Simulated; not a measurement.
Structure: a 10-atom cell of Al2O3 (R-3) from a materials database, at its r2SCAN minimum. Space group R-3 (No. 148), trigonal; a = 4.802 Å, c = 13.405 Å in the conventional setting, 8.92 Å³ an atom. Around Al lie 6 O at 1.91 Å; around Al lie 6 O at 1.92 Å; around Al lie 6 O at 1.83–2.00 Å; around O lie 4 Al at 1.83–2.00 Å.

```cif
data_structure
_symmetry_space_group_name_H-M 'P 1'
_symmetry_Int_Tables_number 1
_cell_length_a 5.2583
_cell_length_b 5.2583
_cell_length_c 5.2583
_cell_angle_alpha 54.333
_cell_angle_beta 54.333
_cell_angle_gamma 54.333
_cell_volume 89.22
loop_
_atom_site_label
_atom_site_type_symbol
_atom_site_fract_x
_atom_site_fract_y
_atom_site_fract_z
_atom_site_occupancy
Al1 Al 0.00000 0.00000 0.00000 1
Al2 Al 0.50000 0.50000 0.50000 1
Al3 Al 0.69325 0.69325 0.69325 1
Al4 Al 0.30675 0.30675 0.30675 1
O1 O 0.39626 0.10769 0.72059 1
O2 O 0.89231 0.27941 0.60374 1
O3 O 0.27941 0.60374 0.89231 1
O4 O 0.72059 0.39626 0.10769 1
O5 O 0.10769 0.72059 0.39626 1
O6 O 0.60374 0.89231 0.27941 1
```

3 runs of a plane-wave code on this cell differ in the functional (and in the settings that go with it). Levels are in eV from each run's valence top; v1 is the last filled band, c1 the first empty one.

Run A, mean stress -0.8 GPa (compression positive):
```
point     v5     v3     v1     c1     c2     c3
    Γ  -0.84  -0.04  -0.02   7.88  10.94  12.95
    T  -1.48  -0.86  -0.08  10.25  10.25  12.60
   H₂  -1.09  -0.83  -0.35  11.14  11.45  11.83
```

Run B, mean stress -0.8 GPa (compression positive):
```
point     v5     v3     v1     c1     c2     c3
    Γ  -0.84  -0.04  -0.02   8.63  11.70  13.73
    T  -1.49  -0.87  -0.08  11.02  11.02  13.38
   H₂  -1.10  -0.83  -0.36  11.91  12.21  12.60
```

Run C, mean stress 0.0 GPa (compression positive):
```
point     v5     v3     v1     c1     c2     c3
    Γ  -0.81  -0.05  -0.03   6.89   9.97  11.96
    T  -1.43  -0.84  -0.08   9.22   9.22  11.66
   H₂  -1.07  -0.79  -0.32  10.12  10.36  10.83
```

Question: Match the runs to r2SCAN, HSE06, PBE0.

Answer: A is HSE06, B is PBE0, C is r2SCAN. In order of the gap: r2SCAN 6.89, HSE06 7.88, PBE0 8.63 eV. The stress vanishes for r2SCAN, which relaxed the cell.

Calculated for a static, non-magnetic cell.

The program warns that its thresholds are loose for a hybrid's stress.

The meshes of the hybrids are coarse, so their gaps aren't converged to the digits shown.

Wall-clock times with 10 atoms in the input: PBE band structure, 3.5 s; r2SCAN single point, 6.4 s; PBE relaxation, 17 s; r2SCAN relaxation, 25 s; PBE0 single point, 53 s; HSE06 single point, 65 s. They ran on 4 threads of Arm Neoverse V2. Launch command: `dft run input.yaml --threads 4 --pin off --max-ram 6451MiB --backend cpu --events-out ev --progress --plain --runs-dir out`. Each time covers all that its run computed. The hosts were shared with other jobs. The program was a development build.
